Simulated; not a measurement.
## How much do the gradients of Zn3As2 depend on the method?

Cell: a COD entry whose atoms were relaxed with PBE, the cell held.

```cif
data_Zn3As2
_symmetry_space_group_name_H-M 'P4_2/nmc:1'
_symmetry_Int_Tables_number 137
_cell_length_a 8.3160
_cell_length_b 8.3160
_cell_length_c 11.7600
_cell_angle_alpha 90.000
_cell_angle_beta 90.000
_cell_angle_gamma 90.000
loop_
_atom_site_label
_atom_site_type_symbol
_atom_site_symmetry_multiplicity
_atom_site_Wyckoff_symbol
_atom_site_fract_x
_atom_site_fract_y
_atom_site_fract_z
Zn1 Zn 8 g 0.0000 0.2273 0.1124
Zn9 Zn 8 g 0.0000 0.2755 0.3856
Zn17 Zn 8 g 0.0000 0.2464 0.6446
As25 As 4 c 0.0000 0.0000 0.2459
As29 As 4 d 0.0000 0.5000 0.2473
As33 As 8 f 0.2512 0.2512 0.0000
```

One atom of each set is listed.

First run. The numbers come from a DFT calculation (PBE, plane waves and PAW, scalar-relativistic, 420 eV cutoff, Γ-centred 4×4×3 k-points, Fermi–Dirac smearing 0.05 eV).

```json
{"site": "Zn1", "V_zz (10²¹ V/m²)": "5.19", "η": "0.10"}
{"site": "Zn9", "V_zz (10²¹ V/m²)": "6.97", "η": "0.27"}
{"site": "Zn17", "V_zz (10²¹ V/m²)": "-6.62", "η": "0.52"}
{"site": "As25", "V_zz (10²¹ V/m²)": "-5.02", "η": "0.36"}
{"site": "As29", "V_zz (10²¹ V/m²)": "-4.00", "η": "0.82"}
{"site": "As33", "V_zz (10²¹ V/m²)": "3.36", "η": "0.77"}
```

Second run. The same atoms and settings, except that the functional is r2SCAN and the cutoff is 500 eV.

**Question.** Given the first result, estimate the second.

**Answer.** 

```tsv
site	V_zz	η	change of V_zz
Zn1	5.52	0.11	+0.33
Zn9	7.36	0.25	+0.39
Zn17	-7.00	0.52	-0.38
As25	-4.60	0.35	+0.42
As29	-3.68	0.82	+0.32
As33	3.19	0.80	-0.17
```

The largest change of V_zz is on As25, from -5.02 to -4.60. In per cent, |V_zz| changes by +5 to +6 on Zn, -8 to -5 on As (all sites that start above 2). The first run finds no gap above 0.1 eV, the second does.

For the first run: With no gap above 0.1 eV, as in a metal, the gradients can converge slowly in k. Semilocal functionals make gaps too small and can close them, so the real compound need not be a metal.
For the second run: With a gap of 0.18 eV under a smearing of 0.05 eV the band edges are partly filled, so small gradients can hang on the smearing and the k-mesh. With these PAW files V_zz is typically within 2 to 3 % of all-electron values, but misses above 10 % occur on Zn.

Of two timed runs behind this (inputs of 40 atoms), the shorter took 2 min of wall time and the longer 4.1 min, on 4 threads of Intel Xeon Platinum 8488C (Sapphire Rapids). Launch command: `dft run input.yaml --threads 4 --pin off --max-ram 8192MiB --backend cpu --events-out ev --progress --plain --runs-dir out`. The hosts were shared with other jobs. The program was a development build.
